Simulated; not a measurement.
CaSn: what changed settings do

All trials start from this input:

```yaml
crystal:
  lattice:
    - [2.4137587036, -5.7536516561, 0.0]
    - [2.4137587036, 5.7536516561, 0.0]
    - [0.0, 0.0, 4.38320957]
  atoms:
    - { symbol: Ca, position: [0.1333139, 0.8666861, 0.25] }
    - { symbol: Ca, position: [0.8666861, 0.1333139, 0.75] }
    - { symbol: Sn, position: [0.4156536, 0.5843464, 0.25] }
    - { symbol: Sn, position: [0.5843464, 0.4156536, 0.75] }
basis:
  ecutwfc: 420
kpoints:
  mp_grid: { grid: [4, 4, 4] }
hamiltonian:
  xc: pbe
scf:
  occupations: { method: gaussian, width: 0.1 }
output:
  forces: true
  stress: true
  eigenvalues: true
```

Command:

```bash
dft run input.yaml --threads 1 --pin off --max-ram 1331MiB --backend cpu --events-out ev --progress --plain --runs-dir out
```

The run converges in 7 SCF iterations on 21 irreducible k-points: pressure 0.53 GPa, largest force 0.116 eV/Å, no gap.

The inputs are trials, many of them unsound on purpose. Their numbers show the effect of the settings and aren't properties of the material. Each trial's input is given as a difference from the reference's; energies are extrapolated to zero smearing where there is one, and pressure is positive in compression. Charged cells sit in a uniform background, and their pressures hang on that convention.

Problem. Trial 1:

```diff
 crystal:
   atoms:
-    - { symbol: Ca, position: [0.8666861, 0.1333139, 0.75] }
+    - { symbol: Ca, position: [0.8666861, 0.1333139, 0.75], spin: 4.0 }
+total_charge: 2
 kpoints:
-  mp_grid: { grid: [4, 4, 4] }
+  mp_grid: { grid: [2, 2, 2], shift: [0, 0, 0.5] }
 scf:
+  lower_state_search: "off"
+  max_iter: 93
 output:
+  populations: true
+magnetization:
+  spin_polarized: true
```

What does the program give?

Solution. The run converges in 20 SCF iterations on 3 irreducible k-points: pressure 11.40 GPa (with the neutralising background of the charged cell), largest force 0.572 eV/Å, no gap, cell moment 0.85 μB.

Problem. Trial 2:

```diff
 kpoints:
-  mp_grid: { grid: [4, 4, 4] }
+  mp_grid: { kspacing: 0.74 }
 scf:
+  eigensolver: { kind: davidson, full_accuracy: true }
+  max_iter: 100
 output:
+  populations: true
```

How does this run end?

Solution. The run converges in 7 SCF iterations on 6 irreducible k-points: energy 104 meV per atom above the reference, pressure 0.59 GPa, largest force 0.084 eV/Å, no gap.

Problem. Trial 3 (volume scaled):

```diff
 crystal:
   lattice:
-    - [2.4137587036, -5.7536516561, 0.0]
-    - [2.4137587036, 5.7536516561, 0.0]
-    - [0.0, 0.0, 4.38320957]
+    - [2.5578564827, -6.0971360417, 0.0]
+    - [2.5578564827, 6.0971360417, 0.0]
+    - [0.0, 0.0, 4.6448806158]
 basis:
+  precision: f64
 kpoints:
-  mp_grid: { grid: [4, 4, 4] }
+  mp_grid: { grid: [2, 2, 2], shift: [0.5, 0.5, 0.5] }
 scf:
-  occupations: { method: gaussian, width: 0.1 }
+  occupations: { method: methfessel_paxton, width: 0.24 }
+  max_iter: 20
```

What does the program give?

Solution. The run converges in 8 SCF iterations on 2 irreducible k-points: energy 165 meV per atom above the reference, pressure -4.36 GPa, largest force 0.153 eV/Å.

Problem. Trial 4:

```diff
 hamiltonian:
-  xc: pbe
+  xc: blyp
+accuracy: high
```

What does the program give?

Solution. The run converges in 11 SCF iterations on 21 irreducible k-points: pressure 2.17 GPa, largest force 0.295 eV/Å, no gap. Forces of BLYP on these PAW sets can be off by 10 %.

Problem. Trial 5:

```diff
 crystal:
   atoms:
-    - { symbol: Sn, position: [0.5843464, 0.4156536, 0.75] }
+    - { symbol: Sn, position: [0.5843464, 0.4156536, 0.75], spin: 3.0 }
 basis:
-  ecutwfc: 420
+  ecutwfc: "21 Ry"
 kpoints:
-  mp_grid: { grid: [4, 4, 4] }
+  mp_grid: { grid: [2, 2, 2], shift: [0.36, 0.14, 0.31] }
 hamiltonian:
-  xc: pbe
+  xc: revpbe
+  dispersion: d3bjatm
 scf:
+  lower_state_search: "off"
+  max_iter: 300
 output:
+  populations: true
+magnetization:
+  spin_polarized: true
```

What does the program give?

Solution. The run converges in 15 SCF iterations on 8 irreducible k-points: pressure -1.44 GPa, largest force 0.306 eV/Å, cell moment 0.00 μB. It warns that the cutoff lies under the recommended one, 420 eV for these potentials; that the starting moments were lost; that the mesh lowers the symmetry. Forces of revPBE on these PAW sets can be off by 10 %.

Problem. Trial 6:

```diff
 hamiltonian:
+  dispersion: rvv10
 scf:
-  occupations: { method: gaussian, width: 0.1 }
+  occupations: { method: gaussian, width: 0 }
+  max_iter: 98
```

What does the program give?

Solution. The program refuses the input:

```text
Error: inconsistent input (hamiltonian.dispersion, hamiltonian.xc): `dispersion: rvv10` has no transferable b for PBE exchange — Sabatini et al. (2013) fitted b=6.3 to rPW86, and the PBE refits of Peng & Perdew (2017) are task-dependent (b=6.6 S22 / b=10.0 layered). Use `xc: {exchange: rpw86 …
```

Next try, with these keys changed back:

```diff
 hamiltonian:
-  dispersion: rvv10
```

The run converges in 6 SCF iterations on 21 irreducible k-points: energy 8.35 meV per atom above the reference, pressure 0.47 GPa, largest force 0.042 eV/Å, no gap. It warns that bands overlap at the filling; that the bands looked metallic on the way.

Problem. Trial 7 (origin moved):

```diff
 crystal:
   atoms:
-    - { symbol: Ca, position: [0.1333139, 0.8666861, 0.25] }
-    - { symbol: Ca, position: [0.8666861, 0.1333139, 0.75] }
-    - { symbol: Sn, position: [0.4156536, 0.5843464, 0.25] }
-    - { symbol: Sn, position: [0.5843464, 0.4156536, 0.75] }
+    - { symbol: Ca, position: [0.2753139, 1.7716861, 0.407] }
+    - { symbol: Ca, position: [1.0086861, 1.0383139, 0.907] }
+    - { symbol: Sn, position: [0.5576536, 1.4893464, 0.407] }
+    - { symbol: Sn, position: [0.7263464, 1.3206536, 0.907] }
 hamiltonian:
-  xc: pbe
+  xc: rpbe
+  dispersion: d3bj
 scf:
+  mixing: { beta: 0.64, preconditioner: kerker_dos }
+  max_iter: 84
```

What happens?

Solution. The run converges in 6 SCF iterations on 21 irreducible k-points: pressure -12.12 GPa, largest force 0.409 eV/Å, no gap. Forces of RPBE on these PAW sets can be off by 10 %.

Problem. Trial 8:

```diff
 crystal:
+  symmetry: { detect: false }
 kpoints:
-  mp_grid: { grid: [4, 4, 4] }
+  mp_grid: { kspacing: 0.53 }
```

What happens?

Solution. The run converges in 6 SCF iterations on 14 irreducible k-points: energy 17.0 meV per atom above the reference, pressure 0.67 GPa, largest force 0.124 eV/Å, no gap.

Problem. Trial 9 (volume scaled):

```diff
 crystal:
   lattice:
-    - [2.4137587036, -5.7536516561, 0.0]
-    - [2.4137587036, 5.7536516561, 0.0]
-    - [0.0, 0.0, 4.38320957]
+    - [2.2810842978, -5.4373970473, 0.0]
+    - [2.2810842978, 5.4373970473, 0.0]
+    - [0.0, 0.0, 4.142282536]
 kpoints:
-  mp_grid: { grid: [4, 4, 4] }
+  mp_grid: { kspacing: 0.69 }
```

What happens?

Solution. The run converges in 7 SCF iterations on 8 irreducible k-points: energy 164 meV per atom above the reference, pressure 10.67 GPa, largest force 0.713 eV/Å, no gap.

Problem. Trial 10 (volume scaled):

```diff
 crystal:
   lattice:
-    - [2.4137587036, -5.7536516561, 0.0]
-    - [2.4137587036, 5.7536516561, 0.0]
-    - [0.0, 0.0, 4.38320957]
+    - [2.6275869094, -6.2633517386, 0.0]
+    - [2.6275869094, 6.2633517386, 0.0]
+    - [0.0, 0.0, 4.7715059795]
 scf:
+  max_iter: 100
```

How does this run end?

Solution. The run converges in 7 SCF iterations on 21 irreducible k-points: energy 177 meV per atom above the reference, pressure -5.40 GPa, largest force 0.337 eV/Å, no gap.

Wall-clock times with 4 atoms in the input, where recorded: PBE single point (8 runs), 1.4 to 9.5 s each; RPBE+D3(BJ) single point, 6.2 s; BLYP single point, 8 s; revPBE+D3(BJ)+ATM single point, 11 s. They ran on one thread (processor not recorded). Each time covers all that its run computed. The program was a development build.
